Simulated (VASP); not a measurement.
Here is a VASP 6.6.1 calculation.

File INCAR:

```
PREC = Accurate
ENCUT = 520
EDIFF = 1E-6
ISMEAR = -1
SIGMA = 0.08
LREAL = False
LASPH = True
NELM = 80
ALGO = Normal
ISIF = 2
LWAVE = False
LCHARG = False
GGA = PE
NBANDS = 18
```

File KPOINTS:

```
regular mesh
0
Gamma
  9 9 9
```

Contents of POSCAR:

```
LaAg
1.0
    3.7789421855      0.0000000000      0.0000000000
    0.0000000000      3.7789421855      0.0000000000
    0.0000000000      0.0000000000      3.7224000000
La Ag
1 1
Direct
    0.5000000000      0.5000000000      0.5000000000
    0.0000000000      0.0000000000      0.0000000000
```

Potentials or basis: VASP PAW PBE potentials, release 64 (La, Ag).

Command:

```sh
$ cat potpaw_PBE.64/La/POTCAR potpaw_PBE.64/Ag/POTCAR > POTCAR
$ mpirun -np 1 vasp_std > vasp.out
```

(1) Estimate the pressure.

(2) Estimate the band gap on the k mesh.

## Answers

(1) 3.2 GPa.

(2) none (metal or under the smearing width).

The PBE single point behind this (2 atoms in its input) took 62 s on one MPI rank of Intel Xeon Platinum 8488C (Sapphire Rapids). The host was shared with other jobs, which can slow a run.
